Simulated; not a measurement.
## Cs3TlO3 — coordination and 17O quadrupole coupling

Cell: a computed structure from the Materials Project (it need not be an observed phase), atoms as given.

```cif
data_Cs3TlO3
_symmetry_space_group_name_H-M 'C2/m'
_symmetry_Int_Tables_number 12
_cell_length_a 8.0582
_cell_length_b 12.4588
_cell_length_c 7.4296
_cell_angle_alpha 90.000
_cell_angle_beta 102.022
_cell_angle_gamma 90.000
loop_
_atom_site_label
_atom_site_type_symbol
_atom_site_symmetry_multiplicity
_atom_site_Wyckoff_symbol
_atom_site_fract_x
_atom_site_fract_y
_atom_site_fract_z
Cs1 Cs 4 i 0.6340 0.0000 0.8437
Cs2 Cs 4 g 0.5000 0.3038 0.0000
Cs4 Cs 4 h 0.5000 0.2437 0.5000
Tl Tl 4 i 0.8199 0.0000 0.3482
O9 O 4 i 0.9030 0.0000 0.6552
O10 O 8 j 0.6974 0.8576 0.2264
```

One atom of each set is listed; the run and its k-mesh use a cell of 14 atoms with edges of 7.42, 7.42, 7.43 Å.

All values are calculated (DFT, PBE, plane waves and PAW, scalar-relativistic, 420 eV cutoff, Γ-centred 3×3×3 k-points, Fermi–Dirac smearing 0.02 eV), not measured.

Q(17O) = -25.58 mb.

Q: Order the O environments from the weakest to the strongest quadrupole coupling.
A. O9: 2 Tl at 2.24 Å, angle 94°; also 1 Cs at 2.81 Å
B. O10: 1 Tl at 2.14 Å; also 6 Cs at 2.88–3.31 Å

A: A (4.56 MHz, η = 0.88), B (7.08 MHz, η = 0.09).

At O10 V_zz points along its bond to Tl (within 2°). Like point charges on the first shell alone (each adding as 1/d³) would give the same order.

The largest force is 0.3 eV/Å, so the atoms aren't at the calculated equilibrium and relaxing them would move these values. Without spin–orbit coupling the gradients at and beside Tl can be off by some per cent, at some sites by more.

Run time: the run behind this (14 atoms in its input) took 33 s of wall time on one thread of Arm Neoverse V1. Command: `dft run input.yaml --threads 1 --pin off --max-ram 2560MiB --backend cpu --events-out ev --progress --plain --runs-dir out`. The host was shared, and the program was a development build.
